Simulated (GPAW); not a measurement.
Runs of GPAW 26.7.0 on CdS (Greenockite). It takes space group P6_3mc (No. 186, hexagonal). Conventional cell: a = 4.150 Å, b = 4.150 Å, c = 6.737 Å, α = 90.00°, β = 90.00°, γ = 120.00°. Cd (site symmetry 3m) has 4 S at 2.53 to 2.54 Å as nearest neighbours. Around S (site symmetry 3m) lie 4 Cd at 2.53 to 2.54 Å. 

| task | level | potentials or basis | cell | k mesh | cutoff (eV) | smearing | maxiter | optimizer | fmax | max steps | target pressure | gap on the mesh (eV) | pressure (GPa) | relaxed volume (Å³/atom) | largest force (eV/Å) |
| --- | --- | --- | --- | --- | --- | --- | --- | --- | --- | --- | --- | --- | --- | --- | --- |
| relaxation of cell and atoms | WC | PAW data sets generated in the run's folder for this functional, pw | relaxed to 5 GPa | 5 × 5 × 3 | 600 | fermi-dirac 0.05 eV | 150 | LBFGS | 0.05 eV/Å | 60 | 5 GPa | 1.19 | 4.9 | - | 0.03 |
| dielectric tensor | PBE | GPAW PAW data sets (gpaw-data 1.2.1), pw | as given | 6 × 6 × 3 | 450 | fermi-dirac 0.001 eV | 150 | - | - | - | - | 1.18 | - | - | - |
| dielectric tensor | PBEsol | PAW data sets generated in the run's folder for this functional, pw | as given | 6 × 6 × 3 | 450 | fermi-dirac 0.001 eV | 150 | - | - | - | - | 1.04 | - | - | - |
| relaxation of cell and atoms | RPBE+D3(BJ) | the program's PAW data sets (release 1.2.1) made for this functional, pw | relaxed | 5 × 5 × 3 | 600 | fermi-dirac 0.05 eV | 150 | BFGS | 0.05 eV/Å | 60 | - | 1.54 | 0.0 | 23.23 | 0.02 |
| relaxation of cell and atoms | PBEsol+D3(BJ) | PAW data sets generated in the run's folder for this functional, pw | relaxed | 5 × 5 × 3 | 600 | fermi-dirac 0.05 eV | 150 | BFGS | 0.02 eV/Å | 40 | - | 1.14 | 0.0 | (b) | - |
| relaxation of cell and atoms | PBE+D3 | GPAW PAW data sets (gpaw-data 1.2.1), pw | relaxed to -2 GPa | 5 × 5 × 3 | 600 | fermi-dirac 0.05 eV | 150 | BFGS | 0.02 eV/Å | 40 | -2 GPa | 1.10 | -2.0 | - | 0.01 |
| relaxation of cell and atoms | PBEsol+D3 | PAW data sets generated in the run's folder for this functional, pw | relaxed | 5 × 5 × 3 | 600 | fermi-dirac 0.05 eV | 150 | LBFGS | 0.05 eV/Å | 60 | - | 1.14 | -0.1 | 23.97 | 0.02 |
| single point | PBE | GPAW PAW data sets (gpaw-data 1.2.1), pw | as given | 6 × 6 × 3 | 450 | fermi-dirac 0.05 eV | 120 | - | - | - | - | 1.18 | (a) | - | 0.07 |

Alike in all rows: no spin polarisation.

Task: Fill in the values left out.

Result: (a) 1.0; (b) 23.94.

Caveats: the real-space grid changes only in steps as the cell moves (some runs); the long-wavelength limit can be off by several per cent where d states take part (some runs); an odd mesh through Γ misses points on the zone boundary, where band edges often lie (some runs); the cutoff is short for stress and forces, so pressures can be off by a GPa or more (some runs).

A k mesh can miss the band edges, and the runs leave out spin-orbit coupling on Cd.

Timing: 8 timed runs behind this (inputs of 4 atoms) took 21 s to 3.9 min of wall time each (median 94 s), on one thread of various Arm Neoverse processors. For example: PBE single point, 21 s; PBEsol+D3 cell relaxation, 80 s; WC cell relaxation, 86 s; PBE+D3 cell relaxation, 93 s; RPBE+D3(BJ) cell relaxation, 96 s; PBEsol+D3(BJ) cell relaxation, 3.4 min. This isn't a like-for-like benchmark. The hosts were shared with other jobs.
